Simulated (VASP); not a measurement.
Runs of VASP 6.6.1 on GaP. The structure is hexagonal, space group P6_3mc (No. 186). The conventional cell has a = 3.842 Å, b = 3.842 Å, c = 6.333 Å, α = 90.00°, β = 90.00°, γ = 120.00°. Ga (site symmetry 3m) has 4 P at 2.36 to 2.37 Å as nearest neighbours. P (site symmetry 3m) is surrounded by 4 Ga at 2.36 to 2.37 Å. Measurements of this composition are mostly on another form, of space group No. 216.

```tsv
level	gap on the mesh (eV)	pressure (GPa)	relaxed volume (Å³/atom)	largest force (eV/Å)
PBEsol+D4	1.35	0.0	19.67	-
revPBE+D3(BJ)	1.50	0.0	19.88	0.01
RPBE+D3(BJ)	1.46	0.0	18.52	0.01
RPBE+D4	1.53	0.0	19.64	0.01
PBEsol+rVV10	1.29	0.0	20.00	-
RPBE+D3	(b)	0.0	20.62	-
revPBE+D4	(a)	0.0	19.76	-
revPBE+D3	1.43	0.0	20.47	0.01
```

Alike in all rows: task relaxation of cell and atoms; potentials or basis VASP PAW PBE potentials, release 64 (Ga_d, P); no spin polarisation; cell relaxed; k mesh 8 × 8 × 4; cutoff (eV) 600; smearing fermi-dirac 0.05 eV.

**Question.** Estimate the missing entries.

**Answer.** (a) 1.51; (b) 1.42.

Caveats: the PAW data sets were made with another functional, which shifts forces and pressure a little.

A k mesh can miss the band edges, and the runs leave out spin-orbit coupling on Ga.

Runs at the PBE level aren't shown here.

Time and hardware: 8 timed runs behind this (inputs of 4 atoms) took 77 s to 5.3 min of wall time each (median 2 min), on one MPI rank of Intel Xeon 6975P-C (Granite Rapids). Among them: RPBE+D3 cell relaxation, 77 s; RPBE+D4 cell relaxation, 89 s; PBEsol+D4 cell relaxation, 2.4 min; revPBE+D3(BJ) cell relaxation, 5.3 min. This isn't a like-for-like benchmark. The hosts were shared, so the times are rough.
